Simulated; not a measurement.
The calculation used DFT PBE, scalar-relativistic, plane waves, PAW, and for the lanthanide a 4f-in-core norm-conserving potential. All cells share a 690 eV cutoff and Γ-centred k meshes spaced about 0.3 Å⁻¹ or finer (0.25 for metals, 2π included). No spin polarisation in the final relaxations.

These are static total energies at zero pressure. All come from trial cells, and lower structures may exist.

Question: These unrelaxed guesses for TbGa2 are each relaxed within their symmetry. Order them by the energy at which they end, lowest first.
A.

```xyz
3
Lattice="2.0189 1.1656 5.2856 -2.0189 1.1656 5.2856 0.0000 -2.3312 5.2856" Properties=species:S:1:pos:R:3 pbc="T T T"
Tb    0.0000    0.0000    0.0000
Ga    0.0000    0.0000   11.7494
Ga    0.0000    0.0000    4.1072
```

B.

```xyz
3
Lattice="2.1698 1.2528 4.4139 -2.1698 1.2528 4.4139 0.0000 -2.5055 4.4139" Properties=species:S:1:pos:R:3 pbc="T T T"
Tb    0.0000    0.0000    6.6209
Ga    0.0000    0.0000    1.2113
Ga    0.0000    0.0000   12.0306
```

C.

```xyz
3
Lattice="4.1673 0.0000 0.0000 -2.0836 3.6090 0.0000 0.0000 0.0000 4.1499" Properties=species:S:1:pos:R:3 pbc="T T T"
Tb    0.0000    0.0000    0.0000
Ga    2.0836    1.2030    2.0750
Ga    0.0000    2.4060    2.0750
```

Answer: C (ends in P6/mmm, AlB2 type, 0 meV/atom), A (ends in R-3m, 0.32 eV/atom), B (ends in R-3m, 0.34 eV/atom).

Cells relaxed within their symmetry can be saddle points. The P6/mmm cell has the structure into which a cell as deposited in COD relaxes. Some candidate types were left out of the draw beforehand, so a known form may be missing.

The lanthanide is trivalent by construction, without f bands, f moments or other valences.

Run times: 8 of the runs behind this (PBE cell relaxation; inputs of 3 atoms) needed 5.4 s to 2.1 min of wall time each (median 43 s), on one thread of Intel Xeon 6975P-C (Granite Rapids). Launch command: `dft run input.yaml --threads 1 --pin off --max-ram 2816MiB --backend cpu --events-out ev --progress --plain --runs-dir out`. The hosts were shared with other jobs. The program was a development build.
